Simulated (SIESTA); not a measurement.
CdTe under changes of volume

One of the cells (35.334 Å³/atom); the others are scaled copies at fixed shape and fractional positions:

```
Te Cd
1.0
     4.63327    0.00000    0.00000
    -2.31663    4.01253    0.00000
     0.00000    0.00000    7.60243
Te Cd
2 2
Direct
  0.66667 0.33333 0.87464
  0.33333 0.66667 0.37464
  0.66667 0.33333 0.50036
  0.33333 0.66667 0.00036
```

Measurements of this composition are mostly on another form, of space group No. 216.

| Property | Result |
| --- | --- |
| Program | SIESTA 5.4.2 |
| Functional | PBEsol |
| Potentials or basis | PseudoDojo 0.4 standard (PBEsol files) |
| Basis | DZP (energy shift 0.003 Ry; two zetas on semicore shells) |
| Grid cutoff | 800 Ry |
| Energy shift | 0.003 Ry |
| k mesh | 7 × 7 × 4 |
| Occupations | fermi-dirac, width 0.05 eV |
| Spin | no spin polarisation |

| volume (Å³/atom) | energy over the lowest point (meV/atom) | pressure (GPa) | gap on the mesh (eV) | largest force (eV/Å) |
| --- | --- | --- | --- | --- |
| 33.214 | ? | ? | ? | ? |
| 33.921 | 0.00 | 0.0 | 0.96 | 0.004 |
| 34.628 | 1.90 | -0.9 | 0.88 | 0.001 |
| 35.334 | 7.41 | -1.6 | 0.80 | 0.005 |
| 36.041 | 15.95 | -2.3 | 0.73 | 0.006 |
| 36.748 | 27.29 | -2.9 | 0.66 | 0.007 |
| 37.454 | 41.20 | -3.4 | 0.59 | 0.011 |

Task: What does the run at 33.214 Å³/atom give?

Result: Energy over the lowest point 2.38 meV/atom; pressure 1.0 GPa; gap on the mesh 1.04 eV; largest force 0.004 eV/Å.

Worked out: A Birch-Murnaghan fit of order 3 (a polynomial in V^(-2/3)) to the other rows has its minimum at 33.91 Å³/atom, just outside them, with B0 = V·E''(V) = 42 GPa and B' = 4.3 at fixed shape and positions, which overstates the stiffness. It gives 1.94 meV/atom at 33.214 Å³/atom, against the run's 2.38, and -dE/dV = 0.9 GPa, against 1.0. A straight line through the other rows of the gap, of slope -3.72 eV per unit of ln V (its deformation potential), extrapolates to 1.04 eV, against the run's 1.04.

Energies are extrapolated to zero smearing.

Caveats: spin-orbit coupling is left out, which moves the levels of the heavy elements; an odd mesh through Γ misses points on the zone boundary, where band edges often lie; the basis of atomic orbitals isn't converged, which shifts pressures, moduli and gaps.

Run times: 7 timed runs behind this (PBEsol single point; inputs of 4 atoms) needed 52 to 57 s of wall time each (median 55 s), on one thread of Arm Neoverse V1. Launch command of the longest: `siesta < CdTe.fdf > CdTe.out 2>&1`. The hosts were shared with other jobs, which can slow a run.
